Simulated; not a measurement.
# AlAs: short molecular dynamics at 1800 K

Method: DFT PBE, scalar-relativistic, plane waves, PAW. The runs took a 420 eV cutoff, a shifted (0.5, 0.5, 0.5 steps) 2×2×2 mesh and Fermi–Dirac smearing (0.16 eV). The mesh is coarse. No spin polarisation.

16 atoms, starting at 1.06 times the perfect crystal's volume (space group F-43m, the cell as given, not relaxed at this level); constant energy, velocities drawn at 1800 K, fixed cell; 31 steps of 6 fs. The run is short and not equilibrated. The time step is on the long side.

First frame:

```yaml
crystal:
  lattice:
    - [5.77182, 0.00000, 5.77182]
    - [5.77182, 5.77182, 0.00000]
    - [0.00000, 5.77182, 5.77182]
  atoms:
    - { symbol: Al, position: [0.00000, 0.00000, 0.00000] }
    - { symbol: Al, position: [0.00000, 0.50000, 0.00000] }
    - { symbol: Al, position: [0.50000, 0.00000, 0.00000] }
    - { symbol: Al, position: [0.50000, 0.50000, 0.00000] }
    - { symbol: Al, position: [0.00000, 0.00000, 0.50000] }
    - { symbol: Al, position: [0.00000, 0.50000, 0.50000] }
    - { symbol: Al, position: [0.50000, 0.00000, 0.50000] }
    - { symbol: Al, position: [0.50000, 0.50000, 0.50000] }
    - { symbol: As, position: [0.37500, 0.37500, 0.37500] }
    - { symbol: As, position: [0.37500, 0.87500, 0.37500] }
    - { symbol: As, position: [0.87500, 0.37500, 0.37500] }
    - { symbol: As, position: [0.87500, 0.87500, 0.37500] }
    - { symbol: As, position: [0.37500, 0.37500, 0.87500] }
    - { symbol: As, position: [0.37500, 0.87500, 0.87500] }
    - { symbol: As, position: [0.87500, 0.37500, 0.87500] }
    - { symbol: As, position: [0.87500, 0.87500, 0.87500] }
```

```yaml
Mean_temperature_over_the_second_half: 856 K
Mean_pressure_over_the_second_half_kinetic_part_included: -1.5 GPa
Mean_potential_energy_above_the_perfect_crystal_as_given_at_volume_ratio_1;_besides_heat_the_difference_comes_from_the_volume_6_%_larger_and_the_crystal's_own_pressure_of_2.6_GPa;_its_own_run_had_another_smearing_without_effect_beside_its_gap: 112 meV/atom
Drift_of_the_conserved_energy_over_the_run: 1.2 meV/atom
Mean-square_drift_of_Al_from_first_to_last_step_mean_shift_of_all_atoms_removed: 0.05 Å²
Mean-square_drift_of_As_from_first_to_last_step_mean_shift_of_all_atoms_removed: 0.03 Å²
```

Pair distribution functions g(r), second half of the run, up to half the cell's height:

| r (Å) | Al-As |
| --- | --- |
| 2.15 | 0.0 |
| 2.25 | 0.3 |
| 2.35 | 1.7 |
| 2.45 | 7.7 |
| 2.55 | 10.4 |
| 2.65 | 2.9 |
| 2.75 | 0.8 |
| 2.85 | 0.1 |
| 2.95 | 0.0 |
| 3.05 | 0.0 |
| 3.15 | 0.0 |
| 3.25 | 0.0 |

Along the run (potential energy from its first value; pressure with the kinetic part):

```
t (fs) T (K)  ΔE_pot (meV/atom) P (GPa)
   0.0   1800                0.0     -0.4
   6.0   1694               13.2     -0.3
  12.0   1428               46.5     -0.2
  18.0   1130               83.7     -0.1
  24.0    930              108.2     -0.2
  30.0    860              116.1     -0.4
  36.0    864              115.1     -0.8
  42.0    878              113.3     -1.1
  48.0    869              114.4     -1.5
  54.0    831              119.1     -1.7
  60.0    768              126.7     -2.0
  66.0    688              136.6     -2.2
  72.0    599              147.4     -2.3
  78.0    515              157.7     -2.4
  84.0    451              165.6     -2.5
  90.0    424              168.9     -2.5
  96.0    449              165.9     -2.6
 102.0    516              157.5     -2.6
 108.0    588              148.3     -2.6
 114.0    625              143.7     -2.5
 120.0    617              145.0     -2.3
 126.0    593              148.2     -2.0
 132.0    594              148.3     -1.7
 138.0    638              142.8     -1.4
 144.0    722              132.6     -1.1
 150.0    836              118.8     -0.9
 156.0    973              102.1     -0.8
 162.0   1122               83.9     -0.7
 168.0   1260               67.0     -0.6
 174.0   1362               54.5     -0.6
 180.0   1408               48.8     -0.6
 186.0   1387               51.3     -0.6
```

Wall-clock times with 16 atoms in the input: PBE single point, 3.1 s; PBE dynamics run, 1.8 min. They ran on 4 threads (processor not recorded). Launch command: `dft run input.yaml --threads 4 --pin off --max-ram 5120MiB --backend cpu --events-out ev --progress --plain --runs-dir out`. Each time covers all that its run computed. The program was a development build.
